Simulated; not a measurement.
The system is EuNbO3.

```
CELL_PARAMETERS angstrom
4.02753 0.00000 0.00000
0.00000 4.02753 0.00000
0.00000 0.00000 4.02753
ATOMIC_POSITIONS crystal
Eu 0.50000 0.50000 0.50000
Nb 0.00000 0.00000 0.00000
O 0.00000 0.00000 0.50000
O 0.00000 0.50000 0.00000
O 0.50000 0.00000 0.00000
```

| Property | Result |
| --- | --- |
| Program | unnamed code |
| Task | single point |
| Functional | PBE |
| Potentials or basis | built-in PAW |
| Cutoff | 420 eV (not typed: the program's choice for these potentials) |
| k mesh | 7 × 7 × 7 |
| Occupations | fermi-dirac, width 0.05 eV |
| Spin | collinear spin, ferromagnetic start |
| Starting moments | [7.0, 0.0, 0.0, 0.0, 0.0] μB |

On this cell: pressure 3.6 GPa; largest force zero by symmetry; net moment 6.90 μB per cell; site moments Eu +6.78; Nb -0.01; O -0.01 μB; band gap on the k mesh none (metal or under the smearing width).

The same run follows on a disturbed copy (atoms moved at random, drawn with an rms of 0.05 Å):

```
Eu Nb O
1.0
     4.02753    0.00000    0.00000
     0.00000    4.02753    0.00000
     0.00000    0.00000    4.02753
Eu Nb O
1 1 3
Direct
  0.50201 0.49799 0.50244
  0.00612 0.00028 0.99809
  0.01037 0.00459 0.49718
  0.00310 0.50310 0.01625
  0.50813 0.00312 0.99852
```

Q: What does the disturbed cell give?

A: The energy (extrapolated to zero smearing) moves by +3.7 meV/atom; pressure 3.6 GPa; largest force 0.425 eV/Å; net moment 6.90 μB per cell; site moments Eu +6.77; Nb -0.01; O -0.01 μB; band gap on the k mesh none (metal or under the smearing width).

Forces on the atoms (eV/Å):
```
Eu   0.014 -0.010 -0.074
Nb   0.094  0.233  0.237
O   -0.041 -0.052  0.305
O    0.087 -0.144 -0.391
O   -0.154 -0.027 -0.078
```

Stress tensor (GPa, compression positive):
```
 3.64  0.02  0.02
 0.02  3.67 -0.05
 0.02 -0.05  3.60
```

Caveats: spin-orbit coupling is left out, which moves the levels of the heavy elements; the cell was measured hot, at 500 K; a cell with one magnetic atom can't hold antiferromagnetic order, which such compounds often take; without U or exact exchange the f levels are misplaced, which can shift volumes.

Timing: of two timed runs behind this (PBE single point; inputs of 5 atoms), the shorter needed 7.1 s of wall time and the longer 2 min, on 2 threads of Intel Xeon at 2.7 GHz. Launch command: `dft run input.yaml --threads 2 --pin off --max-ram 5120MiB --backend cpu --events-out ev --progress --plain --runs-dir out`. The hosts were shared, so the times are rough. The program was a development build.
